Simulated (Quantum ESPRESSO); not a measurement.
LaSe: zone-centre phonons under several settings

```
La Se
1.0
     0.00000    3.03000    3.03000
     3.03000    0.00000    3.03000
     3.03000    3.03000    0.00000
La Se
1 1
Cartesian
  0.0000 0.0000 0.0000
  3.0300 3.0300 3.0300
```

All runs used Quantum ESPRESSO 7.5; k mesh 8 × 8 × 8; relaxed cell; no spin polarisation.

```tsv
level	potentials	cutoff (eV)	occupations	volume (Å³/atom)	lowest optical mode without the field (cm⁻¹)
PBEsol	GBRV 1.5 PBEsol	612	gaussian, width 0.136 eV	27.30	187
PBE	SG15 PBE 1.2	952	methfessel-paxton, width 0.2 eV	?	?
LDA	GBRV 1.5 LDA	612	cold, width 0.136 eV	26.72	194
```

Problem. What stands in the row left open?

Solution. Volume 28.46 Å³/atom; lowest optical mode without the field 176 cm⁻¹.

Wall-clock times: PBEsol phonon run, 8.9 min; LDA phonon run, 9 min; PBE phonon run, 12 min. They ran on one thread of Arm Neoverse V1. Each time covers all that its run computed. The hosts were shared, so the times are rough.
